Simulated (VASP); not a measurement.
**ZnCdSe2 in VASP: the effect of exact exchange**

The system is ZnCdSe2.

```
Cd Se Zn
1.0
     4.15045    0.00000    0.00000
     0.00000    4.15045    0.00000
     0.00000    0.00000    5.96197
Cd Se Zn
1 2 1
Direct
  0.00000 0.00000 0.00000
  0.50000 0.00000 0.27392
  0.00000 0.50000 0.72608
  0.50000 0.50000 0.50000
```

The cell comes from a database or a generator and needn't be the stable form of this composition.

Alike in all runs:

- Program: VASP 6.6.1
- Task: single point
- Functional: HSE(alpha, omega)
- Potentials or basis: VASP PAW PBE potentials, release 64 (Cd, Se, Zn)
- Cutoff: 520 eV
- k mesh: 4 × 4 × 3
- Occupations: fermi-dirac, width 0.05 eV
- Spin: no spin polarisation

```csv
exact exchange,gap on the mesh (eV),pressure (GPa),largest force (eV/Å)
0.05,0.98,1.7,0.02
0.1,1.18,1.5,0.04
0.15,1.39,1.2,0.05
0.2,?,?,?
0.25,1.82,0.7,0.08
0.3,2.04,0.5,0.09
0.4,2.50,0.1,0.11
0.5,2.96,-0.3,0.13
```

Problem. What does the run with exact exchange 0.2 give?

Solution. gap on the mesh 1.60 eV; pressure 1.0 GPa; largest force 0.06 eV/Å.

Worked out: A straight line through the other rows of the gap on the mesh, of slope 4.41 eV per unit of exact exchange, gives 1.62 eV, against the run's 1.60. A straight line through the other rows of the pressure, of slope -4.5 GPa per unit of exact exchange, gives 1.0 GPa, against the run's 1.0. A straight line through the other rows of the largest force, of slope 0.241 eV/Å per unit of exact exchange, gives 0.06 eV/Å, against the run's 0.06.

Caveats: the PAW data sets were made with another functional, which shifts forces and pressure a little.

Run times: 8 timed runs behind this (HSE(alpha single point; inputs of 4 atoms) needed 7.7 to 12 min of wall time each (median 11 min), on one MPI rank of Intel Xeon 6975P-C (Granite Rapids). Launch command: `mpirun -np 1 vasp_std > vasp.out`. The hosts were shared with other jobs, which can slow a run.
